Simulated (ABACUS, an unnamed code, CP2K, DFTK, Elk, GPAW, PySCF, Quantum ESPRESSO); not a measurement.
# The bulk modulus of AgCl

Symmetry: Fm-3m, No. 225, cubic system. The conventional cell has a = 5.470 Å, b = 5.470 Å, c = 5.470 Å, α = 90.00°, β = 90.00°, γ = 90.00°. Ag (site symmetry m-3m) is surrounded by 6 Cl at 2.73 Å. Around Cl (site symmetry m-3m) lie 6 Ag at 2.73 Å.

```tsv
rung	level	program and potentials	cutoff (eV)	k mesh	smearing	core time	chip	bulk modulus (GPa)	notes
LDA + U (3.5 eV)	LDA+U (Ag d U = 3.5 eV)	GPAW, the program's PAW data sets (release 1.2.1) made for this functional	600	7 × 7 × 7	fermi-dirac 0.05	-	Arm Neoverse V2	65.7	-
GGA + dispersion	PBE+D4	GPAW, GPAW PAW data sets (gpaw-data 1.2.1)	600	7 × 7 × 7	fermi-dirac 0.05	-	Arm Neoverse V2	49.7	-
GGA	PBEsol	unnamed code, all-electron LAPW, scalar-relativistic	-	8 × 8 × 8	fermi-dirac 0.05	88 s	AMD EPYC 7R43 Zen 3	56.6	-
GGA	PBEsol	GPAW, PAW data sets generated for this functional	600	7 × 7 × 7	fermi-dirac 0.05	-	Intel Xeon Platinum 8259CL Skylake/Cascade Lake	(a)	-
GGA	PBEsol	ABACUS, PseudoDojo NC SR 0.4.1 PBEsol standard, plane waves	1116	8 × 8 × 8	fermi-dirac 0.05	-	Intel Xeon Platinum 8488C Sapphire Rapids	56.7	-
GGA + dispersion	PBE+D3(BJ)	Quantum ESPRESSO, PseudoDojo 0.4.1 SR PBE standard	1116	8 × 8 × 8	fermi-dirac 0.05	-	Arm Neoverse V1	(b)	-
GGA	PBEsol	Quantum ESPRESSO, PseudoDojo 0.4.1 SR PBEsol standard	1116	8 × 8 × 8	fermi-dirac 0.05	-	Arm Neoverse V1	56.7	-
GGA	PBEsol	CP2K, POTENTIAL_UZH Ag GTH-PBE-q11, Cl GTH-PBE-q7; TZVP-MOLOPT-PBE-GTH basis	-	8 × 8 × 8	fermi-dirac 0.1	-	Arm Neoverse V1	56.2	atomic basis; potentials made for PBE
non-local van der Waals functional	rev-vdW-DF2	CP2K, POTENTIAL_UZH Ag GTH-PBE-q11, Cl GTH-PBE-q7; TZVP-MOLOPT-PBE-GTH basis	-	8 × 8 × 8	fermi-dirac 0.1	-	Arm Neoverse V2	48.8	atomic basis; potentials made for PBE
GGA	PBEsol	Elk, all-electron APW+lo, large basis	-	8 × 8 × 8	fermi-dirac 0.05	-	Arm Neoverse V2	56.6	-
non-local van der Waals functional	rev-vdW-DF2	Quantum ESPRESSO, PseudoDojo 0.4.1 SR PBE standard	1116	8 × 8 × 8	fermi-dirac 0.05	-	Arm Neoverse V2	(c)	potentials made for PBE
GGA	PBEsol	DFTK, PseudoDojo SR PBEsol 0.4.1 standard (PBEsol)	1116	8 × 8 × 8	fermi-dirac 0.05	-	Intel Xeon 6975P-C Granite Rapids	56.7	-
GGA + dispersion	PBEsol+D3(BJ)	PySCF, DZVP-MOLOPT-SR/GTH-PBE (potentials made for PBE)	-	4 × 4 × 4	fermi-dirac 0.05	-	Intel Xeon Platinum 8375C Ice Lake	59.8	coarse mesh; atomic basis; potentials made for PBE
LDA	LDA	PySCF, DZVP-MOLOPT-SR/GTH-PBE (potentials made for PBE)	-	4 × 4 × 4	fermi-dirac 0.05	-	AMD EPYC 7R43 Zen 3	62.7	coarse mesh; atomic basis; potentials made for PBE
```

Times are single runs on shared hosts, so they are rough; meshes, cutoffs and the tasks' sizes weigh on the time. Task: equation of state. All rows: no spin polarisation. Smearing widths are in eV. The cell comes from a database and isn't always the measured one. Meshes differ between rows, which moves values too. Meshes are those of the run's cell of 2 atoms unless a note names another. Runs on faulty files, with rough fits or with known faults for this quantity aren't shown. No row holds spin-orbit coupling.

Estimate the values left out from the other rows.

(a) 56.4 GPa; (b) 49.3 GPa; (c) 49.8 GPa.

Quantum ESPRESSO was version 7.5.
